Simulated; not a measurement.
TlCu2S2 (Thalcusite): the effect of functional

TlCu2S2 (Thalcusite):

```xyz
5
Lattice="-1.8885 1.8885 6.6895 1.8885 -1.8885 6.6895 1.8885 1.8885 -6.6895" Properties=species:S:1:pos:R:3 pbc="T T T"
Tl    0.0000    0.0000    0.0000
Cu    1.8885    0.0000    3.3448
Cu    0.0000    1.8885    3.3448
S     0.0000    0.0000    8.5626
S     0.0000    0.0000    4.8165
```

Alike in all runs:

- Program: an electronic-structure code
- Task: band structure
- Potentials or basis: built-in PAW
- Cutoff: 420 eV (not typed: the program's choice for these potentials)
- k mesh: 7 × 7 × 7
- Occupations: fermi-dirac, width 0.05 eV
- Spin: no spin polarisation

```tsv
functional	pressure (GPa)	largest force (eV/Å)
LDA	-7.5	1.15
PBE	-0.4	0.75
PBEsol	?	?
RPBE	2.4	0.63
revPBE	1.6	0.66
```

Task: What does the run with functional PBEsol give?

Result: Pressure -4.8 GPa; largest force 0.96 eV/Å.

Caveats: the run has no spin polarisation; the PAW data sets come from PBE, with cores solved anew for the run's functional, which leaves a small shift of forces and pressure (some runs); forces of over 1 eV/Å show positions far from the minimum, so gaps and moduli don't describe the material at rest (some runs).

Wall times with 5 atoms in the input: revPBE band structure, 13 s; LDA band structure, 13 s; PBEsol band structure, 13 s; PBE band structure, 13 s; RPBE band structure, 21 s. They ran on 2 threads of Arm Neoverse V2. This isn't a like-for-like benchmark. The hosts were shared, and the program was a development build.
